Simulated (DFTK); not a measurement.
# TiRh under changes of volume

One of the cells (15.116 Å³/atom); the others are scaled copies at fixed shape and fractional positions:

```
Rh Ti
1.0
     3.11520    0.00000    0.00000
     0.00000    3.11520    0.00000
     0.00000    0.00000    3.11520
Rh Ti
1 1
Direct
  0.00000 0.00000 0.00000
  0.50000 0.50000 0.50000
```

The cell comes from a database or a generator and needn't be the stable form of this composition.

* Program: DFTK 0.8.2
* Functional: PBE
* Potentials or basis: dojo.nc.sr.pbe.v0_4_1.standard.upf (PBE)
* Cutoff: 1197 eV
* k mesh: 9 × 9 × 9
* Occupations: fermi-dirac, width 0.05 eV
* Spin: no spin polarisation

| volume (Å³/atom) | energy over the lowest point (meV/atom) | pressure (GPa) |
| --- | --- | --- |
| 14.209 | 30.61 | 12.2 |
| 14.511 | 12.01 | 7.4 |
| 14.813 | 2.11 | 3.1 |
| 15.116 | 0.00 | -0.8 |
| 15.418 | ? | ? |
| 15.720 | 16.02 | -7.5 |
| 16.023 | 32.75 | -10.3 |

Problem. What does the run at 15.418 Å³/atom give?

Solution. Energy over the lowest point 4.88 meV/atom; pressure -4.3 GPa.

Worked out: A Birch-Murnaghan fit of order 3 (a polynomial in V^(-2/3)) to the other rows has its minimum at 15.05 Å³/atom with B0 = V·E''(V) = 188 GPa and B' = 4.6. It gives 4.90 meV/atom at 15.418 Å³/atom, against the run's 4.88, and -dE/dV = -4.3 GPa, against -4.3.

Energies are extrapolated to zero smearing.

Cost: 7 timed runs behind this (PBE single point; inputs of 2 atoms) needed 44 to 49 s of wall time each (median 44 s), on one thread of Intel Xeon Platinum 8488C (Sapphire Rapids). Launch command: `julia --threads=1 run.jl`. The hosts were shared with other jobs, which can slow a run.
